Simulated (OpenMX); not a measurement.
Crystal: CaSi2.

```
CELL_PARAMETERS angstrom
1.91913 1.10801 5.27851
-1.91913 1.10801 5.27851
0.00000 -2.21602 5.27851
ATOMIC_POSITIONS crystal
Ca 0.00000 0.00000 0.00000
Si 0.19684 0.19684 0.19684
Si 0.80316 0.80316 0.80316
```

The cell is a database's computed one.

```yaml
Program: OpenMX 3.8.5
Task: single point
Functional: PBE
Potentials_or_basis: OpenMX 2013 PBE set, Ca9.0-s3p2d1, Si7.0-s2p2d1, grid cutoff 300 Ry
k_mesh: 9 × 9 × 9
Occupations: fermi-dirac, width 0.05 eV
Spin: no spin polarisation
```

On this cell: pressure 1.0 GPa; largest force 0.098 eV/Å; band gap on the k mesh none (metal or under the smearing width).

The same run follows on a disturbed copy (atoms moved at random, drawn with an rms of 0.05 Å):

```
Ca Si
1.0
     1.91913    1.10801    5.27851
    -1.91913    1.10801    5.27851
     0.00000   -2.21602    5.27851
Ca Si
1 2
Direct
  0.00070 0.00212 0.99121
  0.19395 0.20936 0.18838
  0.81992 0.79076 0.79820
```

Problem. What does the disturbed cell give?

Solution. The energy (extrapolated to zero smearing) moves by +12.7 meV/atom; pressure 1.1 GPa; largest force 0.869 eV/Å; band gap on the k mesh none (metal or under the smearing width).

Forces on the atoms (eV/Å):
```
Ca   0.032 -0.002  0.187
Si   0.797 -0.191 -0.013
Si  -0.827  0.193 -0.185
```

Caveats: the basis of atomic orbitals isn't converged, which shifts pressures, moduli and gaps.

Timing: of two timed runs behind this (PBE single point; inputs of 3 atoms), the shorter needed 66 s of wall time and the longer 69 s, on one thread of Arm Neoverse V2. Launch command: `openmx CaSi2.dat -nt 1 > CaSi2.std`. The hosts were shared with other jobs.
